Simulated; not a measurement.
A plane-wave DFT run (scalar-relativistic PAW potentials unless the input names others): input and command.

```yaml
crystal:
  lattice:
    - [3.8369917251, 0.0, 0.0]
    - [0.0, 3.8369917251, 0.0]
    - [0.0, 0.0, 3.8369917251]
  atoms:
    - { symbol: Ca, position: [0.0, 0.0, 0.0] }
    - { symbol: Cd, position: [0.5, 0.5, 0.5] }
basis:
  ecutwfc: 420
kpoints:
  mp_grid: { grid: [12, 12, 12] }
hamiltonian:
  xc: pbe
  pseudopotentials: { kind: nc }
scf:
  occupations: { method: gaussian, width: 0.1 }
  max_iter: 60
output:
  forces: true
  eigenvalues: true
  stress: true
magnetization:
  spin_polarized: true
  spin_orbit: true
```

```bash
dft run input.yaml --threads 1 --pin off --max-ram 1331MiB --backend cpu --events-out ev --progress --plain --runs-dir out
```

Q: Will this input run?

A: The program refuses it, because of spin-orbit coupling on scalar files and without noncollinear: true (magnetization: not typed → {"spin_polarized": true, "spin_orbit": true}; hamiltonian.pseudopotentials: not typed → {"kind": "nc"}). Without those keys it is accepted.

Abridged log:
```
Error: 2 input errors — fix all and re-run
  1. inconsistent input (magnetization.spin_orbit, magnetization.noncollinear): true requires noncollinear: true — spin–orbit coupling acts on 2-spinor wavefunctions; set both flags
  2. inconsistent input (magnetization.spin_orbit, hamiltonian.pseudopotentials.kind): true requires a fully-relativistic hamiltonian.pseudopotentials.kind (nc_fr or paw_fr), or kind: all_electron without datasets and paw, which then solves Dirac's equation on LAPW. paw_fr resolves this project's PAW files (source: dft) by j as it reads them
```